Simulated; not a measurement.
**InGaN2 under changes of volume**

One of the cells (13.889 Å³/atom); the others are scaled copies at fixed shape and fractional positions:

```
CELL_PARAMETERS angstrom
3.39929 0.00000 0.00000
-1.69964 2.94387 0.00000
0.00000 0.00000 5.55161
ATOMIC_POSITIONS crystal
In 0.00000 0.00000 0.99840
Ga 0.66667 0.33333 0.49536
N 0.00000 0.00000 0.60222
N 0.66667 0.33333 0.14562
```

The cell comes from a database or a generator and needn't be the stable form of this composition.

| Item | Value |
| --- | --- |
| Program | unnamed code |
| Functional | LDA |
| Potentials or basis | built-in PAW |
| Cutoff | 420 eV (not typed: the program's choice for these potentials) |
| k mesh | 9 × 9 × 5 |
| Occupations | fermi-dirac, width 0.05 eV |
| Spin | no spin polarisation |

| volume (Å³/atom) | energy over the lowest point (meV/atom) | pressure (GPa) | gap on the mesh (eV) | largest force (eV/Å) |
| --- | --- | --- | --- | --- |
| 13.056 | 0.00 | -0.3 | 0.49 | 0.140 |
| 13.333 | 3.55 | -3.7 | 0.40 | 0.067 |
| 13.611 | 12.66 | -6.7 | 0.31 | 0.043 |
| 13.889 | 26.66 | -9.4 | 0.22 | 0.063 |
| 14.167 | ? | ? | ? | ? |
| 14.444 | 67.21 | -13.8 | none | 0.165 |
| 14.722 | 92.76 | -15.6 | none | 0.210 |

Task: What does the run at 14.167 Å³/atom give?

Result: Energy over the lowest point 45.00 meV/atom; pressure -11.7 GPa; gap on the mesh 0.14 eV; largest force 0.116 eV/Å.

Worked out: A Birch-Murnaghan fit of order 3 (a polynomial in V^(-2/3)) to the other rows has its minimum at 13.03 Å³/atom, just outside them, with B0 = V·E''(V) = 172 GPa and B' = 4.8 at fixed shape and positions, which overstates the stiffness. It gives 45.06 meV/atom at 14.167 Å³/atom, against the run's 45.00, and -dE/dV = -11.7 GPa, against -11.7.

Energies are extrapolated to zero smearing.

Caveats: the PAW data sets come from PBE, with cores solved anew for the run's functional, which leaves a small shift of forces and pressure; odd divisions of the mesh miss points on the zone boundary, where band edges often lie, so the gap on the mesh can be too wide (some runs); spin-orbit coupling is left out, which moves the levels of the heavy elements (some runs).

A gap of «none» marks a metal or a gap under the smearing width.

Timing: 7 timed runs behind this (LDA single point; inputs of 4 atoms) took 1.4 to 2.2 s of wall time each (median 1.9 s), on 2 threads of Intel Xeon 6975P-C (Granite Rapids). Launch command: `dft run input.yaml --threads 2 --pin off --max-ram 5632MiB --backend cpu --events-out ev --progress --plain --runs-dir out`. The hosts were shared, so the times are rough. The program was a development build.
